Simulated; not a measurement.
## Electric field gradients in CaH₂Pd

The calculation used DFT LDA, scalar-relativistic, plane waves, PAW. Settings: 420 eV plane-wave cutoff, Γ-centred 12×12×12 mesh, Fermi-Dirac smearing of 0.15 eV. No spin polarisation.

Equilibrium structure at this level:
```xyz
4
Lattice="3.6445 0.0000 0.0000 0.0000 3.6445 0.0000 0.0000 0.0000 3.4065" Properties=species:S:1:pos:R:3 pbc="T T T"
Ca    1.8223    1.8223    1.7032
H     1.8223    0.0000    0.0000
H     0.0000    1.8223    0.0000
Pd    0.0000    0.0000    0.0000
```

In a metal these results depend on the k mesh and the smearing. Spin–orbit coupling is left out, which matters for gradients at heavy nuclei.

Problem. Give V_zz (10²¹ V/m²) and the asymmetry η at each distinct site.

Solution.
| atom | V_zz | η |
| --- | --- | --- |
| Ca (atom 1) | 1.10 | 0.00 |
| H (atom 2) | 0.495 | 0.17 |
| Pd (atom 4) | 6.93 | 0.00 |

Whether CaH2Pd exists in this form wasn't checked.

Cost: 1 run of about 0.15 core-minutes, on Arm Neoverse V1 (shared hosts).